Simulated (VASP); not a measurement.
InTe:

```
CELL_PARAMETERS angstrom
0.00000 3.08000 3.08000
3.08000 0.00000 3.08000
3.08000 3.08000 0.00000
ATOMIC_POSITIONS crystal
In 0.00000 0.00000 0.00000
Te 0.50000 0.50000 0.50000
```

| Quantity | Value |
| --- | --- |
| Program | VASP 6.6.1 |
| Task | relaxation of cell and atoms |
| Functional | PBE |
| Potentials or basis | VASP PAW PBE potentials, release 64 (In, Te) |
| Cutoff | 300 eV |
| k mesh | 5 × 5 × 5 |
| Occupations | gaussian, width 0.03 eV |
| Spin | no spin polarisation |

At the start: pressure 2.7 GPa; volume 29.22 Å³/atom.

**Question.** Where does the relaxation end?

**Answer.** Over 3 steps the energy falls by 15.6 meV/atom and the volume is 31.22 Å³/atom (+6.8 %); space group Fm-3m (No. 225, to 0.05 Å).

The path:
```csv
step,energy change (eV),largest force (eV/Å),pressure (GPa),volume (Å³)
1,0.0000,0.0000,2.66,58.44
2,-0.0310,0.0000,-0.11,62.64
3,-0.0311,0.0000,0.00,62.43
```

Final structure:
```cif
data_structure
_symmetry_space_group_name_H-M 'P 1'
_symmetry_Int_Tables_number 1
_cell_length_a 4.4528
_cell_length_b 4.4528
_cell_length_c 4.4528
_cell_angle_alpha 60.000
_cell_angle_beta 60.000
_cell_angle_gamma 60.000
_cell_volume 62.43
loop_
_atom_site_label
_atom_site_type_symbol
_atom_site_fract_x
_atom_site_fract_y
_atom_site_fract_z
_atom_site_occupancy
In1 In 0.00000 0.00000 0.00000 1
Te1 Te 0.50000 0.50000 0.50000 1
```

The PBE cell relaxation behind this (2 atoms in its input) took 16 s of wall time on one MPI rank of Intel Xeon Platinum 8259CL (Skylake/Cascade Lake). The command was `mpirun -np 1 vasp_std > vasp.out`. The host was shared, so the time is rough.
